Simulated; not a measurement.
# YSi2Os2 (I4/mmm): reference runs

Reference runs on YSi2Os2: the cell as given and a disturbed copy.

All numbers are computed with an electronic-structure code; they aren't measurements. Logs are shortened: lines on timing, memory, paths and dates and some standing lists are left out, and cuts for length are marked.

## Step 1: Starting point

Symmetry: I4/mmm, No. 139, tetragonal system. The conventional cell has a = 4.135 Å, b = 4.135 Å, c = 9.691 Å, α = 90.00°, β = 90.00°, γ = 90.00°. Os (site symmetry -4m2) has 4 Si at 2.40 Å as nearest neighbours. Y (site symmetry 4/mmm) is surrounded by 10 Si at 3.17 to 3.63 Å and 8 Os at 3.19 Å. Around Si (site symmetry 4mm) lie 4 Os at 2.40 Å and 1 Si at 2.42 Å.

## Step 2: Single point, PBE

input.yaml reads:

```yaml
crystal:
  lattice:
    - [-2.0677, 2.0677, 4.8454]
    - [2.0677, -2.0677, 4.8454]
    - [2.0677, 2.0677, -4.8454]
  atoms:
    - { symbol: Os, position: [0.25, 0.75, 0.5] }
    - { symbol: Os, position: [0.75, 0.25, 0.5] }
    - { symbol: "Y", position: [0.0, 0.0, 0.0] }
    - { symbol: Si, position: [0.625, 0.625, 0.0] }
    - { symbol: Si, position: [0.375, 0.375, 0.0] }
hamiltonian:
  xc: pbe
  pseudopotentials: { kind: paw }
kpoints:
  mp_grid: { grid: [9, 9, 9] }
scf:
  occupations: { method: fermi_dirac, width: 0.05 }
output:
  forces: true
  stress: true
  eigenvalues: true
```

Potentials or basis: built-in PAW.

On the command line:

```sh
dft run input.yaml --threads 2 --pin off --max-ram 5120MiB --backend cpu --events-out ev --progress --plain --runs-dir out
```

The log of the run:

```text
Warning: RAYON_NUM_THREADS=2 ignored (pool sized by the plan → 2); use --threads N
Engine: dft, aarch64-unknown-linux-gnu
Pseudopotentials: kind: paw
Pseudopotential: Os, paw, valence charge 16, recommended cutoff 420 eV (normal), Os.paw
Pseudopotential: Y, paw, valence charge 11, recommended cutoff 420 eV (normal), Y.paw
Pseudopotential: Si, paw, valence charge 4, recommended cutoff 420 eV (normal), Si.paw
Functional definition: PBE
  parameter kappa = 0.804
  parameter beta = 0.06672455060314922
  exchange = pbe_x(kappa = kappa, mu = beta*pi^2/3)
  correlation = pbe_c(beta = beta)
Crystal: 5 atoms, lattice volume = 82.864 Å³
Basis set: ecut = 420 eV, 1637 PW (Γ), exchange–correlation on 80×80×80 points (8 copies of the dense FFT grid, shifted against one another)
Bands: 31, of which v1, the nominal top of the filled ones, is band 26 counted from 1 (25 counted from 0)
Symmetry: 16 space group operations
Space group: I4/mmm (ITA 139), of the structure as read, at distance tolerance 4.4e-5 Å
k-points: 75 of 729
Non-local potential: Os, projectors of the file, l = 0: 3, l = 1: 2, l = 2: 2, l = 3: 1
Non-local potential: Y, projectors of the file, l = 0: 3, l = 1: 2, l = 2: 2, l = 3: 1
Non-local potential: Si, projectors of the file, l = 0: 2, l = 1: 2, l = 2: 2
PAW form: soft (Blöchl's): semilocal exchange-correlation on the pseudo side does not see the compensation charge
PAW one-centre angular grid: Os, 590 points (default); XC on 64 Gauss nodes
PAW one-centre angular grid: Y, 590 points (default); XC on 64 Gauss nodes
PAW one-centre angular grid: Si, 110 points (default); XC on 64 Gauss nodes
Initial density: superposition of atomic densities (neutral atoms: chi_scale 0, normalization atom), corrected by the library's trained network
Initial wavefunctions: pseudopotential atomic-orbital guess
Functional: x = pbe(κ = 0.804, μ = 0.2195149727645171), c = pbe(β = 0.06672455060314922)
SCF iter   1: F=—  HF=-27892.929061 eV  |F-HF|=—  |Δ(HF+E_count)|=         —  Δρ=2.16e-3  dr2=3.08e-3  ethr=1.77e-3  ⟨swp⟩=5.8  Hψ=9483  notcnv=0
preconditioner: auto → Kerker (q_TF=auto, 2.516 Å⁻¹)  [metal: Δε(μ)=0.008 eV  Ē_g=9.569 eV  σ=0.050 eV  W_gap=0.04  n_scr=30 (ndim 8)  ℏωp=23.4 eV  f_vac=0.000  D(μ)=3.11/eV (n_scr^D=32)]
SCF iter   2: F=—  HF=-27892.930104 eV  |F-HF|=—  |Δ(HF+E_count)|=   1.04e-3  Δρ=1.23e-3  dr2=1.20e-3  ethr=6.05e-6  ⟨swp⟩=2.1  Hψ=4123  notcnv=0
SCF iter   3: F=—  HF=-27892.930193 eV  |F-HF|=—  |Δ(HF+E_count)|=   8.86e-5  Δρ=2.09e-4  dr2=4.26e-5  ethr=2.35e-6  ⟨swp⟩=2.0  Hψ=2952  notcnv=0
SCF iter   4: F=—  HF=-27892.930178 eV  |F-HF|=—  |Δ(HF+E_count)|=   1.42e-5  Δρ=8.35e-5  dr2=7.69e-6  ethr=8.35e-8  ⟨swp⟩=2.1  Hψ=3139  notcnv=0
SCF iter   5: F=—  HF=-27892.930177 eV  |F-HF|=—  |Δ(HF+E_count)|=   1.24e-6  Δρ=1.76e-5  dr2=1.44e-7  ethr=1.51e-8  ⟨swp⟩=2.0  Hψ=3266  notcnv=0
SCF iter   6: F=-27892.930177 eV  HF=-27892.930177 eV  |F-HF|=1.44e-9  |Δ(HF+E_count)|=   6.26e-8  Δρ=2.89e-6  dr2=7.14e-9  ethr=1.96e-10  ⟨swp⟩=5.8  Hψ=9055  notcnv=0
SCF 1 converged in 6 iterations: F = -27892.930177 eV  dr2 = 7.14e-9
SCF converged after 6 iterations
Free energy (F): -27892.930177 eV
Harris-Foulkes:  -27892.930177 eV  (|F-HF|=1.44e-9)
Internal energy: -27892.905394 eV  (E = F + TS)
E sigma→0 (E₀):  -27892.917785 eV
Entropy (-TS):   -0.024783 eV (-4.957 meV/atom)
Fermi energy:    15.683442 eV
--- Per-component energies (eV) ---
  E_band       = -397.599277
  E_kinetic    = 1523.632538
  E_local      = -3534.054916  (includes V_loc(G=0)·N_el)
  E_nonlocal   = 96.743975
  E_hartree    = 1431.479995
  E_xc         = -822.729657
  E_vxc        = -868.124698  (∫ρ·V_xc dr)
  E_paw        = -21875.508876  (= ΣΔE_a)
  E_vpaw       = -478.757893  (= ΣTr[D̂ρ^β])
  E_aug_tail   = -0.000113  (compensation charges beyond the density's cutoff)
  E_ewald      = -4712.468338
  E_smearing   = -0.024783  (= −TS)
  E_closure    = 0.000000  (closes the sum)
  Σ components = -27892.930177   (vs F -27892.930177, Δ=0.00e0)
--- Forces (eV/Å), atoms counted from 1 ---
  atom   1  Os     0.00000000     0.00000000     0.00000000
  atom   2  Os     0.00000000     0.00000000     0.00000000
  atom   3  Y     -0.00000000     0.00000000     0.00000000
  atom   4  Si     0.00000000    -0.00000000     0.26667879
  atom   5  Si     0.00000000    -0.00000000    -0.26667879
  max |Σ_I F_I| component: 8.24e-18 eV/Å
--- Stress (GPa, compression-positive) ---
        2.528794      -0.000000      -0.000000
       -0.000000       2.528794       0.000000
       -0.000000      -0.000000       2.604913
  P = ⅓ Tr σ = 2.5542 GPa (25.542 kbar)
--- Band table (eV; the first three rows and the last of 75) ---
  k-point 0: bands = ["-69.6721", "-69.6483", "-29.3398", "-29.3398", "-29.0929", "-29.0929", "-29.0921", "-29.0345", "-26.5114", "-6.5586", "-6.5586", "-6.4768", "4.4954", "7.8963", "9.3681", "11.3293", "11.3293", "11.4304", "13.3095", "13.9150", "13.9150", "14.5957", "14.7497", "15.3604", "15.3604", "15.3761", "16.1978", "18.1222", "18.7194", "18.9161", "18.9161"]
  k-point 1: bands = ["-69.6707", "-69.6496", "-29.3438", "-29.3085", "-29.1265", "-29.0900", "-29.0886", "-29.0377", "-26.5103", "-6.5709", "-6.5670", "-6.4755", "4.7351", "8.0008", "9.5627", "10.9462", "11.4819", "11.7164", "12.8645", "13.1103", "14.4040", "14.5859", "14.7555", "15.2265", "15.2926", "15.3319", "15.8980", "17.4702", "18.1494", "19.2729", "19.3384"]
  k-point 2: bands = ["-69.6671", "-69.6532", "-29.3539", "-29.2288", "-29.2108", "-29.0827", "-29.0796", "-29.0460", "-26.5076", "-6.5989", "-6.5881", "-6.4724", "5.3580", "8.2514", "9.6789", "10.8395", "11.6531", "11.8774", "12.1734", "12.4727", "14.3708", "14.4229", "14.7571", "14.9616", "14.9965", "15.0979", "15.5378", "17.0539", "18.3261", "19.4022", "20.1701"]
  k-point 74: bands = ["-69.6714", "-69.6490", "-29.3332", "-29.3325", "-29.1011", "-29.1004", "-29.0936", "-29.0358", "-26.5062", "-6.5667", "-6.5538", "-6.5022", "5.9006", "6.1087", "9.8908", "11.3285", "11.3603", "11.6241", "12.3956", "12.7421", "13.0922", "13.6011", "15.4027", "15.9233", "16.0391", "17.0808", "17.8237", "18.4537", "18.6408", "19.0569", "19.4808"]
```

Run time: 4.7 s. Hardware: 2 threads of Arm Neoverse V2, shared host; peak memory 0.47 GiB.

What came out:

```yaml
Free_energy: -27892.9302 eV
Pressure: 2.6 GPa
Largest_force: 0.267 eV/Å
Band_gap_on_the_k_mesh: none (metal or under the smearing width)
```

Forces in eV/Å, atoms in the order of the input:
```
Os   0.000  0.000  0.000
Os   0.000  0.000  0.000
Y    0.000  0.000  0.000
Si   0.000  0.000  0.267
Si   0.000  0.000 -0.267
```

Stress tensor (GPa, compression positive):
```
2.53 0.00 0.00
0.00 2.53 0.00
0.00 0.00 2.60
```

Levels at points of the mesh, in eV from the Fermi level:
| k point | band 22 | band 23 | band 24 | band 25 | band 26 | band 27 | band 28 | band 29 | band 30 | band 31 |
| --- | --- | --- | --- | --- | --- | --- | --- | --- | --- | --- |
| (0.00, 0.00, 0.00) | -1.09 | -0.93 | -0.32 | -0.32 | -0.31 | 0.51 | 2.44 | 3.04 | 3.23 | 3.23 |

Caveat: the cell's inner coordinates are idealised or old, which leaves forces on the atoms. The run has no spin-orbit coupling, so splittings on Os are missing.

## Step 3: Single point, PBE (atoms moved at random, drawn with an rms of 0.05 Å)

input.yaml reads:

```yaml
crystal:
  lattice:
    - [-2.0677, 2.0677, 4.8454]
    - [2.0677, -2.0677, 4.8454]
    - [2.0677, 2.0677, -4.8454]
  atoms:
    - { symbol: Os, position: [0.253126, 0.74459, 0.500526] }
    - { symbol: Os, position: [0.764128, 0.259803, 0.519113] }
    - { symbol: "Y", position: [-0.008812, -0.008315, -0.011078] }
    - { symbol: Si, position: [0.627015, 0.62832, 0.009585] }
    - { symbol: Si, position: [0.382097, 0.387352, 0.022534] }
hamiltonian:
  xc: pbe
  pseudopotentials: { kind: paw }
kpoints:
  mp_grid: { grid: [9, 9, 9] }
scf:
  occupations: { method: fermi_dirac, width: 0.05 }
output:
  forces: true
  stress: true
  eigenvalues: true
```

Potentials or basis: built-in PAW.

On the command line:

```sh
dft run input.yaml --threads 2 --pin off --max-ram 5120MiB --backend cpu --events-out ev --progress --plain --runs-dir out
```

The log of the run:

```text
Warning: RAYON_NUM_THREADS=2 ignored (pool sized by the plan → 2); use --threads N
[... 7 set-up lines as earlier in the session ...]
[... 55 lines left out ...]
  atom   5  Si    -1.00210133     0.02288672    -0.02787366
  max |Σ_I F_I| component: 8.31e-6 eV/Å
--- Stress (GPa, compression-positive) ---
        2.262577       0.178001      -1.671010
        0.178001       3.388474       0.355223
       -1.671010       0.355223       3.012336
  P = ⅓ Tr σ = 2.8878 GPa (28.878 kbar)
--- Band table (eV; the first three rows and the last of 365) ---
  k-point 0: bands = ["-69.6738", "-69.6496", "-29.3467", "-29.3390", "-29.1004", "-29.0934", "-29.0907", "-29.0351", "-26.5062", "-6.5595", "-6.5516", "-6.4738", "4.4932", "7.9011", "9.3619", "11.2672", "11.3422", "11.4711", "13.3039", "13.9123", "13.9199", "14.5758", "14.7254", "15.3350", "15.3861", "15.3921", "16.2111", "18.0957", "18.5585", "18.8898", "19.0641"]
  k-point 1: bands = ["-69.6724", "-69.6509", "-29.3455", "-29.3142", "-29.1263", "-29.0942", "-29.0894", "-29.0388", "-26.5051", "-6.5709", "-6.5609", "-6.4725", "4.7324", "8.0050", "9.5559", "10.9424", "11.4597", "11.7322", "12.8505", "13.1280", "14.3901", "14.5756", "14.7380", "15.2108", "15.2807", "15.3597", "15.9157", "17.4439", "18.1404", "19.2769", "19.3223"]
  k-point 2: bands = ["-69.6689", "-69.6544", "-29.3555", "-29.2508", "-29.1938", "-29.0869", "-29.0806", "-29.0472", "-26.5023", "-6.5983", "-6.5827", "-6.4693", "5.3536", "8.2533", "9.6754", "10.8351", "11.6349", "11.8693", "12.1941", "12.4772", "14.3522", "14.3992", "14.7396", "14.9364", "15.0288", "15.1113", "15.5523", "17.0466", "18.3103", "19.4105", "20.1518"]
  k-point 364: bands = ["-69.6664", "-69.6568", "-29.3571", "-29.2611", "-29.1837", "-29.0894", "-29.0758", "-29.0513", "-26.5003", "-6.6258", "-6.5806", "-6.4704", "5.8820", "7.9829", "9.9059", "10.8568", "11.3090", "12.0308", "12.2489", "12.5685", "13.7514", "13.9675", "14.0580", "14.6579", "15.0341", "15.3848", "16.1374", "17.6079", "18.3875", "19.3174", "19.7768"]
```

Wall time 37 s (2 threads of Arm Neoverse V2, shared host); peak memory 0.9 GiB.

Results:

```yaml
Free_energy: -27892.8580 eV
Pressure: 2.9 GPa
Largest_force: 1.097 eV/Å
Band_gap_on_the_k_mesh: none (metal or under the smearing width)
```

Forces in eV/Å, atoms in the order of the input:
```
Os   1.083  0.094 -0.152
Os  -0.360 -0.367 -0.544
Y    0.300  0.299  0.182
Si  -0.020 -0.048  0.543
Si  -1.002  0.023 -0.028
```

Levels at points of the mesh, in eV from the Fermi level:
| k point | band 22 | band 23 | band 24 | band 25 | band 26 | band 27 | band 28 | band 29 | band 30 | band 31 |
| --- | --- | --- | --- | --- | --- | --- | --- | --- | --- | --- |
| (0.00, 0.00, 0.00) | -1.10 | -0.95 | -0.35 | -0.29 | -0.29 | 0.53 | 2.42 | 2.88 | 3.21 | 3.38 |

Caveat: the cell's inner coordinates are idealised or old, which leaves forces on the atoms.
